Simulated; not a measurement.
# FeSb2 (Pnnm): relaxation of cell and atoms with LDA

Aim: the relaxation of cell and atoms of FeSb2 with LDA.

Program: an electronic-structure code. These are calculated values, not measurements. Logs are shortened: lines on timing, memory, paths and dates and some standing lists are left out, and cuts for length are marked.

### 1 The crystal as given

Symmetry: Pnnm, No. 58, orthorhombic system. Conventional cell: a = 5.823 Å, b = 6.523 Å, c = 3.194 Å, α = 90.00°, β = 90.00°, γ = 90.00°. Sb (site symmetry m) has 3 Fe at 2.57 to 2.59 Å and 1 Sb at 2.88 Å as nearest neighbours. Fe (site symmetry 2/m) has 6 Sb at 2.57 to 2.59 Å as nearest neighbours.

### 2 Relaxation of cell and atoms, LDA, collinear spin, ferromagnetic start

Input file input.yaml:

```yaml
crystal:
  lattice:
    - [5.823, 0.0, 0.0]
    - [0.0, 6.523, 0.0]
    - [0.0, 0.0, 3.194]
  atoms:
    - { symbol: Sb, position: [0.3118, 0.1437, 0.5] }
    - { symbol: Sb, position: [0.6882, 0.8563, 0.5] }
    - { symbol: Sb, position: [0.8118, 0.3563, 0.0] }
    - { symbol: Sb, position: [0.1882, 0.6437, 0.0] }
    - { symbol: Fe, position: [0.5, 0.5, 0.5], spin: 3.0 }
    - { symbol: Fe, position: [0.0, 0.0, 0.0], spin: 3.0 }
hamiltonian:
  xc: lda
  pseudopotentials: { kind: paw }
magnetization:
  spin_polarized: true
kpoints:
  mp_grid: { grid: [5, 4, 8] }
scf:
  occupations: { method: fermi_dirac, width: 0.05 }
output:
  forces: true
  stress: true
relax:
  f_tol: 0.01
  max_steps: 40
  cell: { stress_tol: 0.05 }
```

Potentials or basis: built-in PAW.

On the command line:

```
dft run input.yaml --threads 2 --pin off --max-ram 5632MiB --backend cpu --events-out ev --progress --plain --runs-dir out
```

Output:

```text
Warning: RAYON_NUM_THREADS=2 ignored (pool sized by the plan → 2); use --threads N
Engine: dft, x86_64-unknown-linux-gnu
Pseudopotentials: kind: paw
Pseudopotential: Sb, paw, valence charge 15, recommended cutoff 420 eV (normal), Sb.paw
Pseudopotential: Fe, paw, valence charge 16, recommended cutoff 420 eV (normal), Fe.paw
Functional definition: SPW92
  exchange = slater_x
  correlation = pw_c
Crystal: 6 atoms, lattice volume = 121.319 Å³
Basis set: ecut = 420 eV, 2381 PW (Γ)
Bands: 59, of which v1, the nominal top of the filled ones, is band 46 counted from 1 (45 counted from 0)
Symmetry: 8 space group operations
Space group: Pnnm (ITA 58), of the structure as read, at distance tolerance 5.0e-5 Å
Magnetic group: BNS 58.393 (UNI 491), of the structure as read, at distance tolerance 5.0e-5 Å
k-points: 45 of 160
Non-local potential: Sb, projectors of the file, l = 0: 2, l = 1: 2, l = 2: 2, l = 3: 2
Non-local potential: Fe, projectors of the file, l = 0: 3, l = 1: 2, l = 2: 3, l = 3: 1
PAW form: soft (Blöchl's): semilocal exchange-correlation on the pseudo side does not see the compensation charge
PAW frozen core: Sb, regenerated for the run's functional, and the local potential with it (the file was generated under x = pbe(κ = 0.804, μ = 0.2195149727645171), c = pbe(β = 0.06672455060314922))
PAW frozen core: Fe, regenerated for the run's functional, and the local potential with it (the file was generated under x = pbe(κ = 0.804, μ = 0.2195149727645171), c = pbe(β = 0.06672455060314922))
PAW one-centre angular grid: Sb, 590 points (default); XC on 64 Gauss nodes
PAW one-centre angular grid: Fe, 590 points (default); XC on 64 Gauss nodes
Initial density: superposition of atomic densities (chi_scale 0.1, normalization cell)
Starting moments: Σ|m| = 6 μB on 2 of 6 sites
Initial wavefunctions: pseudopotential atomic-orbital guess
Functional: x = slater, c = lda
iter 1 solved again at ethr=2.12e-3 eV; its pass at ethr=3.10e-3 eV (dr2=1.95e0 eV) is discarded
SCF iter   1: F=—  HF=-34180.552632 eV  |F-HF|=—  |Δ(HF+E_count)|=         —  Δρ=2.96e-2 (↑2.96e-2 ↓2.71e-2)  dr2=1.98e0  dr2_m=5.96e-1  M=3.766 μB ∫|m|=5.486 μB  β_m=0.30  ethr=2.12e-3  ⟨swp⟩=1.6  Hψ=27048  notcnv=0
Mixer restart at iter 1: flushing history
preconditioner: auto → Kerker (q_TF=auto, 2.605 Å⁻¹)  [metal: Δε(μ)=0.010 eV  Ē_g=20.776 eV  σ=0.050 eV  W_gap=0.05  n_scr=38 (ndim 8)  ℏωp=29.4 eV  f_vac=0.000  D(μ)=4.95/eV (n_scr^D=38)]
spin=Collinear: Kerker preconditioning applied to the charge; magnetization (m = ρ↑ − ρ↓) channel mixes plain (no charge-response kernel on spin).
SCF iter   2: F=—  HF=-34181.285788 eV  |F-HF|=—  |Δ(HF+E_count)|=   7.33e-1  Δρ=2.93e-2 (↑2.14e-2 ↓2.93e-2)  dr2=2.03e0  dr2_m=5.36e-1  M=3.500 μB ∫|m|=5.236 μB  β_m=0.65  ethr=2.12e-3  ⟨swp⟩=1.6  Hψ=5678  notcnv=0
SCF iter   3: F=—  HF=-34182.836238 eV  |F-HF|=—  |Δ(HF+E_count)|=    1.55e0  Δρ=2.82e-2 (↑1.68e-2 ↓2.82e-2)  dr2=1.65e0  dr2_m=4.68e-1  M=3.100 μB ∫|m|=4.720 μB  β_m=0.35  ethr=2.12e-3  ⟨swp⟩=2.8  Hψ=7116  notcnv=0  defer=22
SCF iter   4: F=—  HF=-34183.418939 eV  |F-HF|=—  |Δ(HF+E_count)|=   5.83e-1  Δρ=2.03e-2 (↑2.03e-2 ↓1.49e-2)  dr2=3.37e-1  dr2_m=3.01e-1  M=2.455 μB ∫|m|=4.010 μB  β_m=0.49  ethr=1.79e-3  ⟨swp⟩=2.5  Hψ=7450  notcnv=0  defer=419
SCF iter   5: F=—  HF=-34183.527144 eV  |F-HF|=—  |Δ(HF+E_count)|=   1.08e-1  Δρ=1.97e-2 (↑1.97e-2 ↓7.56e-3)  dr2=8.48e-1  dr2_m=4.68e-2  M=1.720 μB ∫|m|=2.765 μB  β_m=0.80  ethr=3.66e-4  ⟨swp⟩=3.2  Hψ=9124  notcnv=0  defer=422
SCF iter   6: F=—  HF=-34183.661790 eV  |F-HF|=—  |Δ(HF+E_count)|=   1.35e-1  Δρ=6.20e-3 (↑4.33e-3 ↓6.20e-3)  dr2=5.16e-3  dr2_m=2.87e-2  M=1.744 μB ∫|m|=2.698 μB  β_m=0.90  ethr=3.66e-4  ⟨swp⟩=3.0  Hψ=9706  notcnv=0  defer=423
SCF iter   7: F=—  HF=-34183.964893 eV  |F-HF|=—  |Δ(HF+E_count)|=         —  Δρ=4.27e-2 (↑4.27e-2 ↓4.11e-2)  dr2=5.25e-2  dr2_m=1.90e0  M=0.309 μB ∫|m|=0.738 μB  β_m=1.00  ethr=5.60e-6  ⟨swp⟩=2.1  Hψ=10035  notcnv=0  defer=423
Mixer restart at iter 7: flushing history
SCF iter   8: F=—  HF=-34183.753400 eV  |F-HF|=—  |Δ(HF+E_count)|=   2.11e-1  Δρ=1.33e-2 (↑3.70e-3 ↓1.33e-2)  dr2=1.29e-1  dr2_m=7.54e-2  M=0.155 μB ∫|m|=0.362 μB  β_m=0.90  ethr=5.43e-5  ⟨swp⟩=2.2  Hψ=10235  notcnv=0  defer=423
SCF iter   9: F=—  HF=-34183.794980 eV  |F-HF|=—  |Δ(HF+E_count)|=   4.16e-2  Δρ=1.34e-2 (↑1.34e-2 ↓3.31e-3)  dr2=1.94e-1  dr2_m=3.36e-2  M=0.050 μB ∫|m|=0.150 μB  β_m=0.84  ethr=5.43e-5  ⟨swp⟩=3.0  Hψ=11576  notcnv=0  defer=424
SCF iter  10: F=—  HF=-34183.776682 eV  |F-HF|=—  |Δ(HF+E_count)|=   1.83e-2  Δρ=8.34e-3 (↑3.05e-3 ↓8.34e-3)  dr2=1.23e-1  dr2_m=8.31e-3  M=0.053 μB ∫|m|=0.125 μB  β_m=0.75  ethr=5.43e-5  ⟨swp⟩=3.0  Hψ=10679  notcnv=0  defer=424
SCF iter  11: F=—  HF=-34183.756292 eV  |F-HF|=—  |Δ(HF+E_count)|=   2.04e-2  Δρ=1.12e-3 (↑2.36e-4 ↓1.12e-3)  dr2=7.91e-4  dr2_m=3.68e-4  M=0.013 μB ∫|m|=0.032 μB  β_m=0.88  ethr=5.43e-5  ⟨swp⟩=2.1  Hψ=10519  notcnv=0  defer=424
SCF iter  12: F=—  HF=-34183.755833 eV  |F-HF|=—  |Δ(HF+E_count)|=   4.58e-4  Δρ=4.79e-4 (↑2.86e-4 ↓4.79e-4)  dr2=3.34e-5  dr2_m=1.58e-4  M=0.005 μB ∫|m|=0.013 μB  β_m=0.94  ethr=8.60e-7  ⟨swp⟩=2.0  Hψ=9678  notcnv=0  defer=424
SCF iter  13: F=—  HF=-34183.755834 eV  |F-HF|=—  |Δ(HF+E_count)|=   6.71e-7  Δρ=9.43e-5 (↑9.43e-5 ↓5.21e-5)  dr2=1.37e-5  dr2_m=9.86e-7  M=-0.000 μB ∫|m|=0.001 μB  β_m=0.97  ethr=3.63e-8  ⟨swp⟩=2.0  Hψ=9408  notcnv=0  defer=424
SCF iter  14: F=—  HF=-34183.755835 eV  |F-HF|=—  |Δ(HF+E_count)|=   1.42e-6  Δρ=2.85e-5 (↑2.85e-5 ↓1.19e-5)  dr2=1.20e-6  dr2_m=1.28e-7  M=-0.000 μB ∫|m|=0.000 μB  β_m=0.94  ethr=1.49e-8  ⟨swp⟩=3.0  Hψ=9802  notcnv=0  defer=424
SCF iter  15: F=—  HF=-34183.755835 eV  |F-HF|=—  |Δ(HF+E_count)|=   2.61e-7  Δρ=6.01e-6 (↑3.96e-6 ↓6.01e-6)  dr2=2.19e-8  dr2_m=1.96e-8  M=0.000 μB ∫|m|=0.000 μB  β_m=0.93  ethr=1.30e-9  ⟨swp⟩=2.5  Hψ=9419  notcnv=0  defer=424
SCF iter  16: F=—  HF=-34183.755835 eV  |F-HF|=—  |Δ(HF+E_count)|=   5.27e-9  Δρ=7.45e-7 (↑7.45e-7 ↓6.82e-7)  dr2=2.52e-9  dr2_m=1.03e-10  M=0.000 μB ∫|m|=0.000 μB  β_m=0.96  ethr=2.38e-11  ⟨swp⟩=2.1  Hψ=9426  notcnv=0  defer=424
SCF iter  17: F=-34183.755835 eV  HF=-34183.755835 eV  |F-HF|=6.87e-9  |Δ(HF+E_count)|=  1.75e-10  Δρ=1.16e-6 (↑1.16e-6 ↓1.11e-6)  dr2=7.39e-9  dr2_m=8.74e-13  M=-0.000 μB ∫|m|=0.000 μB  ethr=2.74e-12  ⟨swp⟩=1.0  Hψ=12489  notcnv=0
[... 86 lines left out ...]
SCF iter   3: F=—  HF=-34183.982732 eV  |F-HF|=—  |Δ(HF+E_count)|=   1.66e-6  Δρ=1.14e-5 (↑1.13e-5 ↓1.14e-5)  dr2=4.00e-7  dr2_m=4.45e-13  M=0.000 μB ∫|m|=0.000 μB  β_m=0.54  ethr=1.26e-9  ⟨swp⟩=2.0  Hψ=9522  notcnv=0
SCF iter   4: F=—  HF=-34183.982733 eV  |F-HF|=—  |Δ(HF+E_count)|=   1.84e-6  Δρ=1.31e-5 (↑1.31e-5 ↓1.31e-5)  dr2=7.41e-7  dr2_m=1.74e-13  M=0.000 μB ∫|m|=0.000 μB  β_m=0.77  ethr=4.35e-10  ⟨swp⟩=2.0  Hψ=6237  notcnv=0
SCF iter   5: F=—  HF=-34183.982736 eV  |F-HF|=—  |Δ(HF+E_count)|=   2.32e-6  Δρ=1.72e-5 (↑1.72e-5 ↓1.72e-5)  dr2=1.53e-6  dr2_m=5.65e-14  M=0.000 μB ∫|m|=0.000 μB  β_m=0.89  ethr=4.35e-10  ⟨swp⟩=2.0  Hψ=6173  notcnv=0
SCF iter   6: F=—  HF=-34183.982738 eV  |F-HF|=—  |Δ(HF+E_count)|=   1.85e-6  Δρ=1.23e-5 (↑1.23e-5 ↓1.22e-5)  dr2=8.00e-7  dr2_m=1.83e-13  M=0.000 μB ∫|m|=0.000 μB  β_m=0.94  ethr=4.35e-10  ⟨swp⟩=2.0  Hψ=9345  notcnv=0
SCF iter   7: F=—  HF=-34183.982738 eV  |F-HF|=—  |Δ(HF+E_count)|=   8.00e-7  Δρ=3.58e-6 (↑3.58e-6 ↓3.56e-6)  dr2=6.40e-8  dr2_m=8.85e-14  M=0.000 μB ∫|m|=0.000 μB  β_m=0.96  ethr=4.35e-10  ⟨swp⟩=2.2  Hψ=9379  notcnv=0
SCF iter   8: F=—  HF=-34183.982738 eV  |F-HF|=—  |Δ(HF+E_count)|=   4.23e-8  Δρ=1.01e-6 (↑1.01e-6 ↓1.01e-6)  dr2=5.06e-9  dr2_m=1.44e-14  M=0.000 μB ∫|m|=0.000 μB  β_m=0.90  ethr=6.96e-11  ⟨swp⟩=2.0  Hψ=6763  notcnv=0
SCF iter   9: F=—  HF=-34183.982738 eV  |F-HF|=—  |Δ(HF+E_count)|=   2.52e-9  Δρ=4.72e-7 (↑4.72e-7 ↓4.69e-7)  dr2=1.13e-9  dr2_m=3.72e-15  M=0.000 μB ∫|m|=0.000 μB  β_m=0.95  ethr=5.50e-12  ⟨swp⟩=2.0  Hψ=6401  notcnv=0
SCF iter  10: F=—  HF=-34183.982738 eV  |F-HF|=—  |Δ(HF+E_count)|=   1.62e-9  Δρ=1.00e-7 (↑1.00e-7 ↓9.98e-8)  dr2=5.40e-11  dr2_m=1.11e-16  M=0.000 μB ∫|m|=0.000 μB  β_m=0.97  ethr=1.22e-12  ⟨swp⟩=2.1  Hψ=9354  notcnv=0
SCF iter  11: F=—  HF=-34183.982738 eV  |F-HF|=—  |Δ(HF+E_count)|=  1.16e-10  Δρ=1.18e-7 (↑1.18e-7 ↓1.18e-7)  dr2=7.20e-11  dr2_m=6.38e-18  M=0.000 μB ∫|m|=0.000 μB  β_m=0.90  ethr=1.00e-12  ⟨swp⟩=2.0  Hψ=5828  notcnv=0
SCF iter  12: F=-34183.982738 eV  HF=-34183.982738 eV  |F-HF|=2.18e-11  |Δ(HF+E_count)|=    0.00e0  Δρ=6.89e-8 (↑6.89e-8 ↓6.89e-8)  dr2=2.49e-11  dr2_m=8.85e-19  M=-0.000 μB ∫|m|=0.000 μB  ethr=1.00e-12  ⟨swp⟩=3.0  Hψ=16198  notcnv=0
the starting moments were not kept: the SCF closed with an absolute magnetisation of 9.4e-10 μB, where they sum to 6 μB in size (2 sites). That is at most 0.1 of that sum. Measured as dr2_m measures the in/out step, that magnetisation stands 3.7e-19 eV from none, at or under the dr2_threshold of 6.0e-11 eV: it is no larger than a step whose dr2_m would equal this threshold.
SCF 6 converged in 12 iterations: F = -34183.982738 eV  dr2 = 2.49e-11
relax step   6: F+E_penalty+E_count = -34183.98273849 eV  Δ(F+E_penalty+E_count) = +3.558e-3 eV  max|allowed force component| = 4.438e-3 eV/Å  Δτ_max = 0.0000 Å  P = -0.006 GPa  Ω = 113.128 Å³  stress off target by 4.68e-2 GPa  SCF on the basis re-selected at this cell (its energy is not comparable with the rows above)  (12 SCF iters)
basis re-selected at this cell: Δ(F+E_penalty+E_count) = +3.558e-3 eV, ΔP = -0.010 GPa vs the last step (what re-selecting the basis moved, of the pressure what is left beyond the Pulay correction that the steps carried, after the strain that the cell walked since its last selection, with what the two solves' SCF thresholds leave and, on support functions, any second-order correction that the steps lacked; it is no measure of the basis error at this ecutwfc). This SCF's stress stands 4.68e-2 GPa from its target on what of the cell is left free (relax.cell.stress_tol is 5.00e-2 GPa) and its largest allowed force component is 4.44e-3 eV/Å (relax.f_tol is 1.00e-2 eV/Å): within both
SCF converged after 12 iterations
Magnetization: -0.0000 μB (46.0000 up, 46.0000 down)
Absolute magnetization: 0.0000 μB (∫|ρ↑−ρ↓|, with the PAW one-centre terms)
Spin contamination: 0.0000 ħ² per cell (⟨S²⟩ above its minimum at these occupations)
Per-site moments (μB) at R_I (Å): [(1.973603479161741e-11, 1.0342916250666876), (1.9735917071872356e-11, 1.034291625066688), (1.973634967621926e-11, 1.0342916250666876), (1.973625435395462e-11, 1.0342916250666876), (-2.0099677338069204e-10, 1.0342916250666876), (-2.0099667370529257e-10, 1.0342916250666876)]
Free energy (F): -34183.982738 eV
Harris-Foulkes:  -34183.982738 eV  (|F-HF|=2.18e-11)
Internal energy: -34183.965210 eV  (E = F + TS)
E sigma→0 (E₀):  -34183.973974 eV
Entropy (-TS):   -0.017529 eV (-2.921 meV/atom)
Fermi energy:    14.465650 eV
--- Per-component energies (eV) ---
  E_band       = -918.817169
  E_kinetic    = 1559.051002
  E_local      = -10687.237055  (includes V_loc(G=0)·N_el)
  E_nonlocal   = 1913.295599
  E_hartree    = 4794.784749
  E_xc         = -794.032898
  E_vxc        = -703.563880  (∫ρ·V_xc dr)
  E_paw        = -20324.164000  (= ΣΔE_a)
  E_vpaw       = -2589.933513  (= ΣTr[D̂ρ^β])
  E_aug_tail   = 0.001619  (compensation charges beyond the density's cutoff)
  E_ewald      = -10648.702591
  E_core_change = 3.038365  (= ΣΔE_core)
  E_smearing   = -0.017529  (= −TS)
  E_closure    = -0.000000  (closes the sum)
  Σ components = -34183.982738   (vs F -34183.982738, Δ=0.00e0)
--- Forces (eV/Å), atoms counted from 1 ---
  atom   1  Sb    -0.00443782     0.00160985     0.00000000
  atom   2  Sb     0.00443782    -0.00160985    -0.00000000
  atom   3  Sb    -0.00443782    -0.00160985     0.00000000
  atom   4  Sb     0.00443782     0.00160985    -0.00000000
  atom   5  Fe    -0.00000000     0.00000000     0.00000000
  atom   6  Fe    -0.00000000     0.00000000    -0.00000000
  max |Σ_I F_I| component: 8.84e-29 eV/Å
--- Stress (GPa, compression-positive) ---
        0.014690      -0.000000      -0.000000
       -0.000000       0.015327       0.000000
       -0.000000       0.000000      -0.046849
  P = ⅓ Tr σ = -0.0056 GPa (-0.056 kbar)
--- Relaxed structure (5 steps of the walk, 5 accepted, 1 SCFs on fresh bases) ---
  F+E_penalty+E_count = -34183.98273849 eV   max|allowed force component| = 4.438e-3 eV/Å   (the final SCF, on the basis selected at the relaxed cell)
  cell:  # Å, volume = 113.1276 Å³
    - [5.7250415345784695, 2.775110864157428e-33, -1.1326967995855872e-33]
    - [3.108715123973708e-33, 6.374838913572157, 7.930395724422722e-36]
    - [-7.455613904486313e-34, 3.883134132118071e-36, 3.099707813972376]
  atoms:
    - { symbol: Sb, position: [0.30830176694320416, 0.14635481789581575, 0.5] }
    - { symbol: Sb, position: [0.691698233056796, 0.8536451821041843, 0.5] }
    - { symbol: Sb, position: [0.8083017669432042, 0.35364518210418416, -6.827156638559316e-34] }
    - { symbol: Sb, position: [0.191698233056796, 0.6463548178958158, -6.224184985592932e-34] }
    - { symbol: Fe, position: [0.5, 0.5, 0.5] }
    - { symbol: Fe, position: [9.930296387754334e-20, -2.2161626500802382e-20, 1.2730918043873594e-34] }
```

It took 1.8 min on 2 threads of Intel Xeon Platinum 8488C (Sapphire Rapids), shared host; peak memory 0.79 GiB.

What came out:

```yaml
Free_energy: -34183.9827 eV
Relaxed_volume: 18.85 Å³/atom
Relaxed_cell: a = 5.725 Å, b = 6.375 Å, c = 3.100 Å, α = 90.00°, β = 90.00°, γ = 90.00°
Space_group_after_relaxing_to_0.05_Å: Pnnm (No. 58)
Energy_gained_by_relaxing: 37.8 meV/atom
Ionic_steps: 6
Pressure_after_relaxing: 0.0 GPa
Largest_force_after_relaxing: 0.005 eV/Å
Net_moment: 0.00 μB per cell
Absolute_moment: 0.00 μB per cell
```

Forces on the atoms (eV/Å):
```
Sb  -0.004  0.002  0.000
Sb   0.004 -0.002  0.000
Sb  -0.004 -0.002  0.000
Sb   0.004  0.002  0.000
Fe   0.000  0.000  0.000
Fe   0.000  0.000  0.000
```

Step by step:
| step | energy change (eV) | largest force (eV/Å) | volume (Å³) |
| --- | --- | --- | --- |
| 1 | 0.0000 | 0.3683 | 121.32 |
| 2 | -0.1713 | 0.0905 | 109.28 |
| 3 | -0.2241 | 0.0452 | 113.71 |
| 4 | -0.2301 | 0.0113 | 113.31 |
| 5 | -0.2305 | 0.0048 | 113.13 |
| 6 | -0.2269 | 0.0047 | 113.13 |

Final structure:
```yaml
crystal:
  lattice:
    - [5.72504, 0.00000, 0.00000]
    - [0.00000, 6.37484, 0.00000]
    - [0.00000, 0.00000, 3.09971]
  atoms:
    - { symbol: Sb, position: [0.30830, 0.14635, 0.50000] }
    - { symbol: Sb, position: [0.69170, 0.85365, 0.50000] }
    - { symbol: Sb, position: [0.80830, 0.35365, 0.00000] }
    - { symbol: Sb, position: [0.19170, 0.64635, 0.00000] }
    - { symbol: Fe, position: [0.50000, 0.50000, 0.50000] }
    - { symbol: Fe, position: [0.00000, 0.00000, 0.00000] }
```

Caveat: the starting moments collapsed, and a magnetic state may lie lower; the plane-wave basis is chosen anew once the cell has moved, so the energies of steps on either side of that aren't comparable; the PAW data sets come from PBE, with cores solved anew for the run's functional, which leaves a small shift of forces and pressure; the starting moments weren't kept. LDA usually gives volumes a few per cent too small.
